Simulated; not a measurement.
Stationary points along a deformation path in CsCaBr₃

Level of theory: DFT PBE, scalar-relativistic, plane waves, PAW. Settings: plane waves to 420 eV, k-mesh 6×6×6 (Γ-centred), Gaussian smearing 0.05 eV. Spin–orbit coupling is left out, which matters for the heavy elements here. No spin polarisation. Energies are free energies at this smearing, counted from the undisturbed cell; pressure is positive in compression.

The starting cell (as given, not relaxed at this level; it stands at 0.6 GPa, and it needn't be the usual structure):

```yaml
crystal:
  lattice:
    - [5.70867, 0.00000, 0.00000]
    - [0.00000, 5.70867, 0.00000]
    - [0.00000, 0.00000, 5.70867]
  atoms:
    - { symbol: Cs, position: [0.00000, 0.00000, 0.00000] }
    - { symbol: Ca, position: [0.50000, 0.50000, 0.50000] }
    - { symbol: Br, position: [0.50000, 0.00000, 0.50000] }
    - { symbol: Br, position: [0.00000, 0.50000, 0.50000] }
    - { symbol: Br, position: [0.50000, 0.50000, 0.00000] }
```

At fixed volume and fractional coordinates, lengths along (0.577, 0.577, 0.577) are scaled against those across it; ρ is that ratio over its starting value. V = 37.208 Å³/atom. Δσ is the stress along the axis less the mean stress across it (compression positive).

```
    ρ  ΔE (meV/atom)  Δσ (GPa) space group
0.500          625.9     12.27         R-3m
0.600          337.1      8.50         R-3m
0.710          151.6      5.74         R-3m
0.850           33.9      2.70         R-3m
0.930            6.7      1.20         R-3m
1.000            0.0      0.00        Pm-3m
1.080            7.7     -1.30         R-3m
1.200           44.3     -3.25         R-3m
1.410          170.9     -7.13         R-3m
1.700          469.5    -13.99         R-3m
2.000          923.8    -22.42         R-3m
```

Task: How does the stress give the slope of the energy, and where is the energy stationary?

Result: Along the path d ln(length) is 2/3 d ln ρ on the axis and −1/3 d ln ρ across it, so dE/d ln ρ = −(2/3) V Δσ: the energy falls with ρ where Δσ is positive. Δσ vanishes or changes sign at ρ = 1.000 (Pm-3m), a minimum at 0.0 meV/atom. Pairs of stationary points between two samples would go unseen, and could change a minimum read from distant neighbours into a maximum. At ρ = 1.000 the cell is cubic, where symmetry alone makes the stress isotropic and the slope zero.

Task: Which shear constant sets the curvature at ρ = 1?

Result: For a cubic crystal E/V = (2/3) C (ln ρ)² with C = C44, so Δσ = −2C ln ρ. The parabola of Δσ against ln ρ through ρ = 0.930, 1 and 1.080 gives C ≈ 8.3 GPa with the ions clamped, rough because the steps are large. It is the stress–strain coefficient at this cell's pressure of 0.6 GPa, not the zero-pressure constant.

The gap closes along the scan, which can put kinks into the curve.

Symmetry holds off the tilts and polar distortions that many cubic perovskites undergo.

Run times: 11 of the runs behind this (PBE single point; inputs of 5 atoms) took 6 to 9.5 s of wall time each (median 8.8 s), on one thread (processor not recorded). The program was a development build.
